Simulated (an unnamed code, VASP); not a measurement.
This is a calculation of CdO (Monteponite) for VASP 6.6.1.

INCAR

```
SYSTEM = CdO
PREC = Accurate ; ENCUT = 520
EDIFF = 1E-6 ; ISMEAR = 0
SIGMA = 0.012 ; LREAL = .FALSE.
LASPH = .TRUE. ; NELM = 100
ALGO = Normal ; ISIF = 2
LWAVE = .FALSE. ; LCHARG = .FALSE.
GGA = PE
```

KPOINTS

```
regular mesh
0
G
  10 10 10
  0 0 0
```

Contents of POSCAR:

```
CdO
1.0
    0.0000000000      2.3495000000      2.3495000000
    2.3495000000      0.0000000000      2.3495000000
    2.3495000000      2.3495000000      0.0000000000
Cd O
1 1
Direct
    0.0000000000      0.0000000000      0.0000000000
    0.5000000000      0.5000000000      0.5000000000
```

Potentials or basis: VASP PAW PBE potentials, release 64 (Cd, O).

Run with:

```console
$ cat potpaw_PBE.64/Cd/POTCAR potpaw_PBE.64/O/POTCAR > POTCAR
$ mpirun -np 1 vasp_std > vasp.out
```

Task: Translate it to the unnamed code. Potentials there: unnamed-code PAW.

Result: As run (the cutoff follows the program's own potentials):

input.yaml

```yaml
crystal:
  lattice:
    - [0.0, 2.3495, 2.3495]
    - [2.3495, 0.0, 2.3495]
    - [2.3495, 2.3495, 0.0]
  atoms:
    - { symbol: Cd, position: [0.0, 0.0, 0.0] }
    - { symbol: O, position: [0.5, 0.5, 0.5] }
hamiltonian:
  xc: pbe
  pseudopotentials: { kind: paw }
kpoints:
  mp_grid: { grid: [10, 10, 10] }
scf:
  occupations: { method: gaussian, width: 0.012 }
output:
  forces: true
  stress: true
  eigenvalues: true
```

Potentials or basis: unnamed-code PAW.

Run with:

```console
$ dft run input.yaml --threads 2 --pin off --max-ram 5632MiB --backend cpu --events-out ev --progress --plain --runs-dir out
```

Both were run:

|  | VASP | unnamed code | unnamed code less VASP |
| --- | --- | --- | --- |
| gap on the k mesh at the Fermi level (eV) | none | none | - |
| pressure (GPa) | 7.6 | 6.1 | -1.53 |

A gap of «none» marks a metal or a gap that the smearing closes. The two sets of potentials don't hold the same shells in valence.

Caveats: this crystal is a semiconductor, whose small gap the functional closes, so the metal is an error of the method; the pressure holds a Pulay correction of +0.5 GPa for the finite cutoff (unnamed code).

How long it took:

- unnamed code: 0.72 s of wall time on 2 threads of an Arm Neoverse V1, started by `dft run input.yaml --threads 2 --pin off --max-ram 5632MiB --backend cpu --events-out ev --progress --plain --runs-dir out`.

Each run was timed once on a shared host, so it is rough. A time includes anything else that the run computed. The unnamed code was a development build. These times show the scale of the cost.
